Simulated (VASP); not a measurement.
Crystal: YbN.

```
Yb N
1.0
     0.00000    2.39260    2.39260
     2.39260    0.00000    2.39260
     2.39260    2.39260    0.00000
Yb N
1 1
Direct
  0.03450 0.00137 0.97264
  0.52468 0.52097 0.48739
```

The cell isn't the ideal one: atoms moved at random, drawn with an rms of 0.1 Å.

```yaml
Program: VASP 6.6.1
Task: relaxation of the atoms
Functional: PBEsol
Potentials_or_basis: VASP PAW PBE potentials, release 64 (Yb_2, N), 4f in core
Cutoff: 600 eV
k_mesh: 10 × 10 × 10
Occupations: gaussian, width 0.05 eV
Spin: collinear spin, random start
Starting_moments: "[-1.15, 0.0] μB"
```

At the start: pressure 2.5 GPa; volume 13.70 Å³/atom.

Problem. Where does the relaxation end?

Solution. Over 6 steps the energy falls by 9.1 meV/atom; space group Fm-3m (No. 225, to 0.05 Å); moment 0.97 μB per cell.

Step by step:
| step | energy change (eV) | largest force (eV/Å) | pressure (GPa) |
| --- | --- | --- | --- |
| 1 | 0.0000 | 0.4234 | 2.46 |
| 2 | -0.0053 | 0.3558 | 2.35 |
| 3 | -0.0116 | 0.2549 | 2.23 |
| 4 | -0.0160 | 0.1477 | 2.15 |
| 5 | -0.0180 | 0.0529 | 2.11 |
| 6 | -0.0182 | 0.0186 | 2.11 |

Final structure:
```
Yb N
1.0
     0.00000    2.39260    2.39260
     2.39260    0.00000    2.39260
     2.39260    2.39260    0.00000
Yb N
1 1
Cartesian
  2.3304 2.4097 0.0858
  2.3269 2.4092 2.4775
```

Caveat: the PAW data sets were made with another functional, which shifts forces and pressure a little.

Cost: the PBEsol relaxation behind this (2 atoms in its input) took 15 min on one MPI rank of Intel Xeon Platinum 8488C (Sapphire Rapids). The command was `mpirun -np 1 vasp_std > vasp.out`. The host was shared with other jobs.
